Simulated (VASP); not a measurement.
# NbH2 (Fm-3m) in VASP: notebook

Runs on NbH2. Level: PBE. Tasks: density of states, electric field gradients.

Everything below comes from runs of VASP 6.6.1. Logs are shortened: lines on timing, memory, paths and dates and some standing lists are left out, and cuts for length are marked.

### 1 The structure

It takes space group Fm-3m (No. 225, cubic). Conventional cell: a = 4.563 Å, b = 4.563 Å, c = 4.563 Å, α = 90.00°, β = 90.00°, γ = 90.00°. Nb (site symmetry m-3m) is surrounded by 8 H at 1.98 Å. H (site symmetry -43m) is surrounded by 4 Nb at 1.98 Å.

### 2 Density of states, PBE

File POSCAR:

```
NbH2
1.0
    0.0000000000      2.2815000000      2.2815000000
    2.2815000000      0.0000000000      2.2815000000
    2.2815000000      2.2815000000      0.0000000000
Nb H
1 2
Direct
    0.0000000000      0.0000000000      0.0000000000
    0.2500000000      0.2500000000      0.2500000000
    0.7500000000      0.7500000000      0.7500000000
```

File INCAR.step1:

```
PREC = Accurate
ENCUT = 520
EDIFF = 1E-6
ISMEAR = -1
SIGMA = 0.03
LREAL = F
LASPH = T
NELM = 100
ALGO = Normal
ISIF = 2
LWAVE = F
LCHARG = T
LMAXMIX = 4
GGA = PE
NBANDS = 14
```

File KPOINTS.step1:

```
Automatic mesh
0
Gamma
  15 15 15
```

File INCAR.step2:

```
PREC = Accurate
ENCUT = 520
EDIFF = 1E-6
ISMEAR = -5
SIGMA = 0.03
LREAL = F
LASPH = T
NELM = 100
ALGO = Normal
ISIF = 2
LWAVE = F
LCHARG = F
LMAXMIX = 4
GGA = PE
LORBIT = 11
NBANDS = 14
NEDOS = 2001
ICHARG = 11
```

File KPOINTS.step2:

```
Automatic mesh
0
Gamma
  23 23 23
```

Potentials or basis: VASP PAW PBE potentials, release 64 (Nb_sv, H).

On the command line:

```console
$ cat potpaw_PBE.64/Nb_sv/POTCAR potpaw_PBE.64/H/POTCAR > POTCAR
$ cp INCAR.step1 INCAR
$ cp KPOINTS.step1 KPOINTS
$ mpirun -np 1 vasp_std > vasp.out
$ cp INCAR.step2 INCAR
$ cp KPOINTS.step2 KPOINTS
$ mpirun -np 1 vasp_std > vasp.out
```

OUTCAR:

```text
PREC = Accurate
   ENCUT = 520
   EDIFF = 1E-6
   ISMEAR = -5
   LREAL = F
   LASPH = T
   NELM = 100
   ISIF = 2
   GGA = PE
   LORBIT = 11
   ICHARG = 11

 ion  position               nearest neighbor table
   1  0.000  0.000  0.000-
   2  0.250  0.250  0.250-
   3  0.750  0.750  0.750-

  LATTYP: Found a face centered cubic cell.
 ALAT       =     4.5630000000

  Lattice vectors:

 A1 = (   0.0000000000,   2.2815000000,   2.2815000000)
 A2 = (   2.2815000000,   0.0000000000,   2.2815000000)
 A3 = (   2.2815000000,   2.2815000000,   0.0000000000)

Analysis of symmetry for initial positions (statically):
=====================================================================
 Subroutine PRICEL returns:
 Original cell was already a primitive cell.

 Routine SETGRP: Setting up the symmetry group for a
 face centered cubic supercell.

 Subroutine GETGRP returns: Found 48 space group operations
 (whereof 48 operations were pure point group operations)
 out of a pool of 48 trial point group operations.

The static configuration has the point symmetry O_h .

Analysis of symmetry for dynamics (positions and initial velocities):
=====================================================================
 Subroutine PRICEL returns:
 Original cell was already a primitive cell.

 Routine SETGRP: Setting up the symmetry group for a
 face centered cubic supercell.

 Subroutine GETGRP returns: Found 48 space group operations
 (whereof 48 operations were pure point group operations)
 out of a pool of 48 trial point group operations.

The dynamic configuration has the point symmetry O_h .

 Subroutine INISYM returns: Found 48 space group operations
 (whereof 48 operations are pure point group operations),
 and found     1 'primitive' translations

----------------------------------------------------------------------------------------

                                     Primitive cell

  volume of cell :      23.7515

  direct lattice vectors                    reciprocal lattice vectors
     0.000000000  2.281500000  2.281500000    -0.219154065  0.219154065  0.219154065
     2.281500000  0.000000000  2.281500000     0.219154065 -0.219154065  0.219154065
     2.281500000  2.281500000  0.000000000     0.219154065  0.219154065 -0.219154065

  length of vectors
     3.226528243  3.226528243  3.226528243     0.379585976  0.379585976  0.379585976

  position of ions in fractional coordinates (direct lattice)
     0.000000000  0.000000000  0.000000000
     0.250000000  0.250000000  0.250000000
     0.750000000  0.750000000  0.750000000

  ion indices of the primitive-cell ions
   primitive index   ion index
                 1           1
                 2           2
                 3           3

----------------------------------------------------------------------------------------

 KPOINTS: Automatic mesh

Automatic generation of k-mesh.
 Grid dimensions read from file:
 generate k-points for:   23   23   23

 Generating k-lattice:

  Cartesian coordinates                     Fractional coordinates (reciprocal lattice)
    -0.009528438  0.009528438  0.009528438     0.043478261  0.000000000  0.000000000
     0.009528438 -0.009528438  0.009528438     0.000000000  0.043478261  0.000000000
     0.009528438  0.009528438 -0.009528438     0.000000000  0.000000000  0.043478261

  Length of vectors
     0.016503738  0.016503738  0.016503738

  Shift w.r.t. Gamma in fractional coordinates (k-lattice)
     0.000000000  0.000000000  0.000000000

 TETIRR: Found   1662 inequivalent tetrahedra from    73002

 Subroutine IBZKPT returns following result:
 ===========================================

 Found    364 irreducible k-points:

 Following reciprocal coordinates:
            Coordinates               Weight
  0.000000  0.000000  0.000000      1.000000
  0.043478  0.000000  0.000000      8.000000
  0.086957  0.000000  0.000000      8.000000
  0.130435  0.000000  0.000000      8.000000
  0.173913  0.000000  0.000000      8.000000
  0.217391  0.000000  0.000000      8.000000
[... 16 lines left out ...]
  0.478261  0.043478  0.000000     24.000000
 -0.478261  0.043478  0.000000     24.000000
 [... further k-points ...]
   k-points           NKPTS =    364   k-points in BZ     NKDIM =    364   number of bands    NBANDS=     14
   number of dos      NEDOS =   2001   number of ions     NIONS =      3
   total plane-waves  NPLWV =  13824
   dimension x,y,z NGX =    24 NGY =   24 NGZ =   24
   dimension x,y,z NGXF=    48 NGYF=   48 NGZF=   48
   ions per type =               1   2
   NGX,Y,Z   is equivalent  to a cutoff of  12.37, 12.37, 12.37 a.u.
   NGXF,Y,Z  is equivalent  to a cutoff of  24.73, 24.73, 24.73 a.u.
 SYSTEM =  unknown system
   PREC   = accura    normal or accurate (medium, high low for compatibility)
   ISTART =      0    job   : 0-new  1-cont  2-samecut
   ICHARG =     11    charge: 1-file 2-atom 10-const
   ISPIN  =      1    spin polarized calculation?
   LNONCOLLINEAR =      F non collinear calculations
   LSORBIT =      F    spin-orbit coupling
   LASPH  =      T    aspherical Exc in radial PAW
   ENCUT  =  520.0 eV  38.22 Ry    6.18 a.u.   6.00  6.00  6.00*2*pi/ulx,y,z
   NELM   =    100;   NELMIN=  2; NELMDL=  0     # of ELM steps
   EDIFF  = 0.1E-05   stopping-criterion for ELM
   LREAL  =      F    real-space projection
   EDIFFG = 0.1E-04   stopping-criterion for IOM
   NSW    =      0    number of steps for IOM
   IBRION =     -1    ionic relax: 0-MD 1-quasi-New 2-CG
   NFREE  =      0    steps in history (QN), initial steepest desc. (CG)
   ISIF   =      2    stress and relaxation
   ISYM   =      2    0-nonsym 1-usesym 2-fastsym
   POTIM  = 0.5000    time-step for ionic-motion
   TEBEG  =    0.0;   TEEND  =   0.0 temperature during run
   PSTRESS=    0.0 pullay stress
   NELECT =      15.0000    total number of electrons
   NUPDOWN=      -1.0000    fix difference up-down
   EMIN   =  10.00;   EMAX   =-10.00  energy-range for DOS
   EFERMI =   0.00;   METHOD = LEGACY
   ISMEAR =    -5;   SIGMA  =   0.03  broadening in eV -4-tet -1-fermi 0-gaus
   EFERMI_NEDOS =   21; number of points for ismear=-14 and -15
   IALGO  =     38    algorithm
   IMIX   =      4    mixing-type and parameters
     AMIX     =   0.40;   BMIX     =  1.00
     AMIX_MAG =   1.60;   BMIX_MAG =  1.00
  volume/ion in A,a.u.               =       7.92        53.43
  Fermi-wavevector in a.u.,A,eV,Ry     =   1.404564  2.654241 26.841563  1.972799
  Thomas-Fermi vector in A             =   2.527113
   LORBIT       =     11    0 simple, 1 ext, 2 COOP (PROOUT), +10 PAW based schemes
   GGA     = PE    functional components
   LHFCALC =     F    Hartree Fock is set to
   AEXX    =    0.0000 exact exchange contribution
   IVDW    =     0    specifies the selected vdW correction
   LEPSILON=     F    determine dielectric tensor
   LRPA    =     F    only Hartree local field effects (RPA)
 non-spin polarized calculation
 Fermi weights with tetrahedron method with Bloechl corrections
  energy-cutoff  :      520.00
  volume of cell :       23.75
 maximum number of plane-waves:       652

 number of electron      15.0000000 magnetization

 Free energy of the ion-electron system (eV)
  ---------------------------------------------------
  ext. energy  EPLUGINS =         0.00000000
  ---------------------------------------------------
  free energy    TOTEN  =       -17.72324999 eV

  energy without entropy =      -17.72324999  energy(sigma->0) =      -17.72324999

 E-fermi :   9.9865     XC(G=0): -12.0206

 val. band max:        9.9549394712   @ k =  -0.4783   0.2609   0.1304
 cond. band min:       9.9783728462   @ k =  -0.2609   0.2609   0.0870
 fundamental gap:      0.0234333750
 Fermi energy:         9.9865206289

 k-point     1 :       0.0000    0.0000    0.0000
  band No.  band energies     occupation
      1     -45.4695      2.00000
      2     -21.2392      2.00000
      3     -21.2392      2.00000
      4     -21.2392      2.00000
      5      -0.7353      2.00000
      6       8.6275      2.00000
      7       8.6275      2.00000
      8       8.6275      2.00000
      9       8.7366      2.00000
     10      11.2228      0.00000
     11      11.2228      0.00000
     12      22.1568      0.00000
     13      23.3382      0.00000
     14      23.3382      0.00000

 k-point     2 :       0.0435    0.0000    0.0000
  band No.  band energies     occupation
      1     -45.4680      2.00000
      2     -21.2525      2.00000
      3     -21.2408      2.00000
      4     -21.2408      2.00000
      5      -0.6838      2.00000
      6       7.8104      2.00000
      7       8.6545      2.00000
      8       8.6545      2.00000
      9       9.6171      1.72909
     10      11.1994      0.00000
     11      11.1994      0.00000
     12      21.5557      0.00000
     13      23.4409      0.00000
     14      23.4410      0.00000
[... 343 lines left out ...]
      1     -45.3855      2.00000
      2     -21.9053      2.00000
      3     -21.3311      2.00000
      4     -21.3275      2.00000
      5       1.6040      2.00000
      6       4.8861      2.00000
      7       8.7098      2.00000
      8       8.8293      2.00000
      9      12.4974      0.00000
     10      12.5867      0.00000
     11      15.1987      0.00000
     12      16.1735      0.00000
     13      21.5005      0.00000
     14      22.3012      0.00000

 k-point    24 :      -0.4783    0.0435    0.0000
  band No.  band energies     occupation
      1     -45.3845      2.00000
      2     -21.9131      2.00000
      3     -21.3343      2.00000
      4     -21.3265      2.00000
      5       1.6091      2.00000
      6       4.9251      2.00000
      7       8.7009      2.00000
      8       8.8157      2.00000
      9      12.5550      0.00000
     10      12.6362      0.00000
     11      15.2158      0.00000
     12      16.0430      0.00000
     13      21.4421      0.00000
     14      22.3300      0.00000

 [... further k-points ...]

------------------------ aborting loop because EDIFF is reached ----------------------------------------

  FORCE on cell =-STRESS in cart. coord.  units (eV):
  Direction    XX          YY          ZZ          XY          YZ          ZX
  --------------------------------------------------------------------------------------
  -------------------------------------------------------------------------------------
  Total       -0.1313208     -0.1313208     -0.1313208     -0.0000000      0.0000000      0.0000000
  in kB       -8.8583503     -8.8583503     -8.8583503     -0.0000000      0.0000000      0.0000000
  external PRESSURE =      -8.8583503 kB  Pullay stress =       0.0000000 kB

 VOLUME and BASIS-vectors are now :
 -----------------------------------------------------------------------------
  energy-cutoff  :      520.00
  volume of cell :       23.75
      direct lattice vectors                 reciprocal lattice vectors
     0.000000000  2.281500000  2.281500000    -0.219154065  0.219154065  0.219154065
     2.281500000  0.000000000  2.281500000     0.219154065 -0.219154065  0.219154065
     2.281500000  2.281500000  0.000000000     0.219154065  0.219154065 -0.219154065

 POSITION                                       TOTAL-FORCE (eV/Angst)
 -----------------------------------------------------------------------------------
      0.00000      0.00000      0.00000        -0.000000     -0.000000     -0.000000
      1.14075      1.14075      1.14075        -0.000000     -0.000000     -0.000000
      3.42225      3.42225      3.42225         0.000000      0.000000      0.000000
 -----------------------------------------------------------------------------------
    total drift:                               -0.000000      0.000000      0.000000

  FREE ENERGIE OF THE ION-ELECTRON SYSTEM (eV)
  ---------------------------------------------------
  free  energy   TOTEN  =       -17.7232499916 eV

  energy  without entropy=      -17.7232499916  energy(sigma->0) =      -17.72324999

 total charge

# of ion       s       p       d       tot
------------------------------------------
    1        2.132   6.018   2.514  10.663
    2        0.572   0.027   0.000   0.599
    3        0.572   0.027   0.000   0.599
--------------------------------------------------
tot          3.275   6.073   2.514  11.862
```

Run time: 56 s. Hardware: 1 thread of Intel Xeon Platinum 8488C (Sapphire Rapids), shared host; peak memory 0.23 GiB.

What came out:

```yaml
Valence_electrons_inside_the_program's_atomic_spheres: Nb 10.66; H 0.60
```

States per cell in windows of 0.5 eV (zero at the Fermi level; states under -8 eV left out):
```csv
from (eV),total,Nb1_d,H2_s,H3_s,Nb1_s,Nb1_p,H2_p
-8.0,0.35,0.05,0.05,0.05,0.02,0.01,0.00
-7.5,0.76,0.18,0.10,0.10,0.02,0.02,0.00
-7.0,0.32,0.08,0.05,0.05,0.00,0.01,0.00
-6.5,0.72,0.15,0.11,0.11,0.01,0.04,0.00
-6.0,0.73,0.13,0.11,0.11,0.00,0.05,0.00
-5.5,0.29,0.05,0.04,0.04,0.00,0.02,0.00
-5.0,0.05,0.02,0.01,0.01,0.00,0.00,0.00
-4.5,0.06,0.02,0.00,0.00,0.00,0.00,0.00
-4.0,0.14,0.06,0.00,0.00,0.00,0.00,0.00
-3.5,0.30,0.14,0.00,0.00,0.00,0.01,0.00
-3.0,0.35,0.17,0.00,0.00,0.00,0.01,0.00
-2.5,0.37,0.19,0.00,0.00,0.00,0.01,0.00
-2.0,0.34,0.20,0.00,0.00,0.00,0.00,0.00
-1.5,0.45,0.30,0.00,0.00,0.00,0.00,0.00
-1.0,0.62,0.44,0.00,0.00,0.00,0.00,0.01
-0.5,0.45,0.32,0.00,0.00,0.00,0.00,0.00
0.0,0.67,0.46,0.00,0.00,0.00,0.01,0.00
0.5,0.61,0.44,0.00,0.00,0.00,0.01,0.00
1.0,0.56,0.42,0.00,0.00,0.00,0.00,0.00
1.5,0.60,0.48,0.00,0.00,0.00,0.00,0.00
2.0,0.92,0.76,0.00,0.00,0.00,0.00,0.00
2.5,0.77,0.65,0.00,0.00,0.00,0.00,0.00
3.0,0.46,0.35,0.01,0.01,0.00,0.01,0.00
3.5,0.40,0.26,0.01,0.01,0.01,0.01,0.00
4.0,0.22,0.12,0.01,0.01,0.01,0.01,0.00
4.5,0.13,0.06,0.01,0.01,0.01,0.00,0.00
5.0,0.39,0.16,0.02,0.02,0.03,0.01,0.00
5.5,0.56,0.25,0.03,0.03,0.06,0.01,0.01
6.0,0.46,0.21,0.03,0.03,0.04,0.01,0.00
6.5,0.38,0.14,0.02,0.02,0.04,0.01,0.00
7.0,0.41,0.12,0.02,0.02,0.05,0.02,0.01
7.5,0.50,0.14,0.02,0.02,0.06,0.03,0.01
```

Caveat: tetrahedron occupations give inexact forces and stress in metals.

[end of part 1 of 2]
